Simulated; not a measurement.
Debugging a convergence test of the k-point mesh of GaSb, space group Immm (unnamed code through its Python package).

`kconv_gasb.py`:
```python
# -*- coding: utf-8 -*-
"""Convergence of GaSb with the k-point mesh."""

import warnings

import dft as az
from tabulate import tabulate

XC = "r2scan"
SMEARING = "fixed"

warnings.simplefilter("ignore", az.DeckWarning)

lattice = az.Lattice.of(
    [-1.5559, 2.675, 2.89331],
    [1.5559, -2.675, 2.89331],
    [1.5559, 2.675, -2.89331],
)
sites = [
    ("Ga", [0.0, 0.0, 0.0]),
    ("Sb", [0.5, 0.5, 0.0]),
]
xtal = az.Crystal(lattice=lattice)
for symbol, position in sites:
    xtal = xtal.atom(symbol, position)

calc = (
    xtal.calculation()
    .functional(XC)
    .pseudopotentials("paw")
    .basis(24 * az.Ha)
    .occupations(SMEARING)
    .band_table()
)

rows = []
for value in [0.9, 0.7, 0.55, 0.45, 0.35]:
    data = calc.kpoints(spacing=value).run(threads=1, pin="off").report
    rows.append((value, data["free_energy_ev"] / len(data["lattice"]["sites"]), data["n_iterations"], data["gap_by_band_count_ev"], data["n_kpoints"]))

print(tabulate(rows, headers=["spacing (1/A)", "F/atom (eV)", "iterations", "gap by band count (eV)", "k-points"], floatfmt=".4f", tablefmt="simple"))

# the last row is the reference
for row in rows[:-1]:
    shift = 1000 * (row[1] - rows[-1][1])
    print(f"{row[0]}: {shift:+.2f} meV/atom" + ("  (within 2 meV)" if abs(shift) < 2 else ""))
```

Output of `python kconv_gasb.py`:
```text
RunWarning: iter 1: σ=0 fill of 14 bands saw a band overlap (occupied 10.6966 eV > unoccupied 6.7855 eV) — on an unconverged iterate often a transient of an unconverged empty band; one that stands at the close is told there (band_overlap_at_count); if the run [...]
RunWarning: the bands overlap at the fill by count (14 filled at each k-point of a channel): the highest filled level, 10.722400 eV at k-index 4, stands 3.8795 eV over the lowest empty one, 6.842854 eV at k-index 7, so that a fill of the lowest levels lies [...]
  spacing (1/A)    F/atom (eV)    iterations    gap by band count (eV)    k-points
---------------  -------------  ------------  ------------------------  ----------
         0.9000     -5144.3069             7                   -3.8795           8
         0.7000     -5144.2226             7                   -3.4407          18
         0.5500     -5144.2067             7                   -3.6843          27
         0.4500     -5144.2320             7                   -4.6391          46
         0.3500     -5144.2353             7                   -4.2575          64
0.9: -71.57 meV/atom
0.7: +12.75 meV/atom
0.55: +28.65 meV/atom
0.45: +3.31 meV/atom
```
(Warnings from the package without file and line, shortened, repeats left out.)

No error stopped it. What is wrong with the input all the same?

The fault: fixed occupations, though the bands overlap at this level of theory. The change:

```diff
--- before
+++ after
@@ -9,3 +9,4 @@
 XC = "r2scan"
-SMEARING = "fixed"
+SMEARING = "fermi_dirac"
+SIGMA = 0.05
 
@@ -31,4 +32,3 @@
     .basis(24 * az.Ha)
-    .occupations(SMEARING)
-    .band_table()
+    .occupations(SMEARING, width=SIGMA)
 )
@@ -38,5 +38,5 @@
     data = calc.kpoints(spacing=value).run(threads=1, pin="off").report
-    rows.append((value, data["free_energy_ev"] / len(data["lattice"]["sites"]), data["n_iterations"], data["gap_by_band_count_ev"], data["n_kpoints"]))
+    rows.append((value, data["free_energy_ev"] / len(data["lattice"]["sites"]), data["n_iterations"], data["n_kpoints"]))
 
-print(tabulate(rows, headers=["spacing (1/A)", "F/atom (eV)", "iterations", "gap by band count (eV)", "k-points"], floatfmt=".4f", tablefmt="simple"))
+print(tabulate(rows, headers=["spacing (1/A)", "F/atom (eV)", "iterations", "k-points"], floatfmt=".4f", tablefmt="simple"))
```

After the fix:

Running `python kconv_gasb.py` prints:
```text
  spacing (1/A)    F/atom (eV)    iterations    k-points
---------------  -------------  ------------  ----------
         0.9000     -5144.6701             7           8
         0.7000     -5144.5527             7          18
         0.5500     -5144.5483             7          27
         0.4500     -5144.6167             7          46
         0.3500     -5144.6378             7          64
0.9: -32.25 meV/atom
0.7: +85.10 meV/atom
0.55: +89.55 meV/atom
0.45: +21.15 meV/atom
```

The structure comes from a database of computed cells and needn't be a stable or known phase. Shifts are counted from the finest mesh, which is itself no proven limit. Wall time of the script: 30 s on 1 thread of Arm Neoverse V1 (shared host), peak memory 0.59 GiB.

(A comment or docstring line of the script was reworded after the run, the code is as it ran; lines on the test bed's own set-up are left out of the output.)
